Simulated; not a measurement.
# MgRh under strain

Computed with an electronic-structure code, DFT r2SCAN, scalar-relativistic, plane waves, PAW. Run with 500 eV cutoff, 16×16×16 k-mesh, Gaussian smearing of 0.10 eV, no spin polarisation.

Reference structure (relaxed):

```
Mg Rh
1.0
     3.09036    0.00000    0.00000
     0.00000    3.09036    0.00000
     0.00000    0.00000    3.09036
Mg Rh
1 1
Direct
  0.00000 0.00000 0.00000
  0.50000 0.50000 0.50000
```

Deformation: c alone is stretched, the rest of the cell is held and the atoms relax, all within the symmetry that the strain leaves. Energies are extrapolated to zero smearing.

| strain (%) | ΔE (meV/atom) | a (Å) | b (Å) | c (Å) |
| --- | --- | --- | --- | --- |
| -4.5 | 20.2 | 3.090 | 3.090 | 2.951 |
| -3.0 | 8.6 | 3.090 | 3.090 | 2.998 |
| -1.5 | 2.0 | 3.090 | 3.090 | 3.044 |
| +0.0 | 0.0 | 3.090 | 3.090 | 3.090 |
| +1.5 | 1.9 | 3.090 | 3.090 | 3.137 |
| +3.0 | 7.3 | 3.090 | 3.090 | 3.183 |
| +4.5 | 15.8 | 3.090 | 3.090 | 3.229 |

Task: What stiffness (1/V) d²E/dε² at zero strain does a cubic fit over all points give?

Result: A cubic fit gives (1/V) d²E/dε² = 193 GPa at zero strain (the elastic constant along c at held a and b).

Timing: 7 of the runs behind this (r2SCAN single point; inputs of 2 atoms) took 10 to 33 s of wall time each (median 26 s), on one thread of Arm Neoverse V1. Launch command: `dft run input.yaml --threads 1 --pin off --max-ram 2560MiB --backend cpu --events-out ev --progress --plain --runs-dir out`. The hosts were shared, and the program was a development build.
